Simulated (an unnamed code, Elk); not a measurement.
Do Elk and the unnamed code agree on ScCd (Pm-3m)?

```xyz
2
Lattice="3.5263 0.0000 0.0000 0.0000 3.5263 0.0000 0.0000 0.0000 3.5263" Properties=species:S:1:pos:R:3 pbc="T T T"
Sc    1.7631    1.7631    1.7631
Cd    0.0000    0.0000    0.0000
```

Cell and positions are as listed in the database, not relaxed. Both programs use LDA, scalar-relativistic bands, a 8×8×8 mesh for the density and a 12×12×12 mesh for the levels. Elk 11.2.3 with local patches: APW+lo, RKmax 7.5, extra and conduction local orbitals on the fine mesh. The unnamed code: LAPW with a basis error target of 1 meV/atom.

(1) How do the interband spectra along x compare, as means of ε₂ over windows of 3 eV (independent particles; Gaussian lines of σ = 0.15 eV in the unnamed code, Lorentzian lines of half width 0.14 eV in Elk)?

(2) And the Drude plasma energy along x?

## Answers

(1) 

```
window (eV)   Elk  unnamed  unnamed/Elk
     3 to 6  9.13    9.49        1.04
     6 to 9  1.98    1.80        0.91
    9 to 12  0.86    0.83        0.97
   12 to 15  0.38    0.35        0.92
   15 to 18  0.45    0.44        0.98
```

Lorentzian tails move some weight between windows, most of all next to a gap or a strong peak.

(2) Elk's sum at the mesh points (smearing 0.14 eV) gives 3.78 eV, the unnamed code's at the mesh points (smearing 0.054 eV) 4.01 eV, and a sum over the unnamed code's slopes with each state quadratic over its cell 3.97 eV. Sums at mesh points hang on mesh and smearing, so their spread is mostly sampling and not basis.

Limits of these numbers: filled d bands lie too high at this level, so their transitions start too early; these sums move with the mesh, by several per cent and more for small sheets.

Wall times with 2 atoms in the input: LDA band structure in the unnamed code, 41 s, on one thread of Intel Xeon Platinum 8375C (Ice Lake). The hosts were shared with other jobs. The unnamed code was a development build.
